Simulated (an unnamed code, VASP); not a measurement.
CuO: VASP beside the unnamed code

```
Cu O
1.0
     2.86017    0.00000    0.00000
     0.03881    2.85995    0.00000
     0.01738    0.01713    5.14160
Cu O
2 2
Direct
  0.00000 0.50000 0.00000
  0.50000 0.00000 0.50000
  0.99842 0.00167 0.74989
  0.00158 0.99833 0.25011
```

The cell comes from a database or a generator and needn't be the stable form of this composition.

Alike in both runs: task single point; functional PBE; k mesh 9 × 9 × 5; occupations fermi-dirac, width 0.05 eV; no spin polarisation.

|  | VASP | unnamed code |
| --- | --- | --- |
| version | VASP 6.6.1 | unnamed code |
| potentials or method | VASP PAW PBE potentials, release 64 (Cu, O) | unnamed-code PAW |
| plane-wave cutoff (eV) | 520 | 420 |
| valence electrons in the cell | 34 | 50 |

The unnamed code gave:

| Quantity | Value |
| --- | --- |
| gap on the k mesh at the Fermi level (eV) | none |
| pressure (GPa) | 9.6 |
| largest component of the traceless stress (GPa) | 0.28 |
| rms of the force components (eV/Å) | 0.005 |

Problem. What did VASP give for the same quantities?

Solution. gap on the k mesh at the Fermi level (eV): none; pressure (GPa): 10.4; largest component of the traceless stress (GPa): 0.08; rms of the force components (eV/Å): 0.005.

Atom by atom the forces differ by 0.000 eV/Å (rms over components). A gap of «none» marks a metal or a gap that the smearing closes. The two sets of potentials don't hold the same shells in valence.

Caveats: the run has no spin polarisation; semilocal functionals often make such compounds metallic where correlation or magnetic order opens a gap, which also shifts bond lengths; the pressure holds a Pulay correction of +0.7 GPa for the finite cutoff (unnamed code).

Time and hardware:

- unnamed code: 9.3 s of wall time on 2 threads of an AMD EPYC 7R43 (Zen 3), started by `dft run input.yaml --threads 2 --pin off --max-ram 5120MiB --backend cpu --events-out ev --progress --plain --runs-dir out`.

Each time is that of a single run on a shared host, so it is rough. A time includes anything else that the run computed. The unnamed code was a development build. These times show the scale of the cost.
